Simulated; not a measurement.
**Density of states of HfBrN**

```yaml
crystal:
  lattice:
    - [3.56090, 0.00000, 0.00000]
    - [0.00000, 4.11650, 0.00000]
    - [0.00000, 0.00000, 8.64400]
  atoms:
    - { symbol: Hf, position: [0.00000, 0.50000, 0.10000] }
    - { symbol: Hf, position: [0.50000, 0.00000, 0.90000] }
    - { symbol: Br, position: [0.50000, 0.50000, 0.33930] }
    - { symbol: Br, position: [0.00000, 0.00000, 0.66070] }
    - { symbol: N, position: [0.50000, 0.50000, 0.95900] }
    - { symbol: N, position: [0.00000, 0.00000, 0.04100] }
```

The cell is COD entry 1532008, as deposited and not checked against the literature; nothing was relaxed.

No spin–orbit coupling, which matters for the heavy atoms here.

Level of theory: DFT, PBE, all-electron LAPW, scalar-relativistic.

Sampling and basis: a Γ-centred 6×5×3 k mesh, Fermi–Dirac smearing of 0.01 eV, basis error target 1 meV/atom, no spin polarisation.

States per eV and cell, averaged over 0.4 eV, from -13.0 to 6.8 eV, with energies (bin centres) from the valence-band top; empty bins are left out. The partial columns, the largest 4 alone, are projections on Löwdin-orthogonalised atomic shells (those that the program's projection atoms carry: the occupied ones and, for some elements, an empty d or f shell; other empty shells have no column), summed over atoms of an element. Weights on diffuse s and p shells depend on that basis and aren't pure angular character.

```
E (eV)  total  Hf 4f  Hf 5d  Br 4p  N 2p
 -12.9   3.46   0.37   0.52   0.00  0.01
 -11.3  70.00  69.11   0.17   0.01  0.10
  -5.3   0.61   0.00   0.15   0.06  0.31
  -4.9   3.50   0.01   0.87   0.52  1.66
  -4.5   2.45   0.00   0.51   0.76  0.87
  -4.1   3.04   0.00   0.66   1.24  0.88
  -3.7  10.44   0.01   2.54   3.70  3.82
  -3.3   6.64   0.01   1.59   2.41  2.38
  -2.9   5.37   0.01   1.10   2.78  1.28
  -2.5   5.69   0.01   0.91   3.40  1.16
  -2.1   6.35   0.01   0.64   4.15  1.39
  -1.7   6.97   0.01   0.53   4.46  1.82
  -1.3   5.57   0.02   0.40   2.46  2.54
  -0.9   2.95   0.01   0.19   0.54  2.09
  -0.5   0.36   0.00   0.03   0.02  0.28
  -0.1   0.06   0.00   0.00   0.00  0.05
   2.3   0.20   0.00   0.18   0.00  0.01
   2.7   1.14   0.00   0.90   0.05  0.14
   3.1   5.15   0.00   3.80   0.27  0.65
   3.5   5.06   0.00   3.66   0.35  0.64
   3.9   6.13   0.00   4.81   0.40  0.45
   4.3   4.13   0.00   3.25   0.25  0.26
   4.7   5.40   0.00   4.11   0.26  0.37
   5.1   3.06   0.00   2.12   0.15  0.25
   5.5   1.27   0.00   0.56   0.08  0.14
   5.9   3.42   0.00   1.64   0.25  0.26
   6.3   3.29   0.00   1.51   0.16  0.35
   6.7   3.62   0.00   1.50   0.17  0.53
```

Problem. Which of the resolved shells contributes most in the top eV of the valence band?

Solution. N 2p, with 72 % of all states there; Br 4p follows with 17 %.

Problem. Where is the centre of the filled Hf 4f states between -13 eV and the top of the filled states?

Solution. -11.34 eV from the valence-band top.

The run behind this (6 atoms in its input) took 3.3 min (wall time) on 2 threads (processor not recorded). The program was a development build.
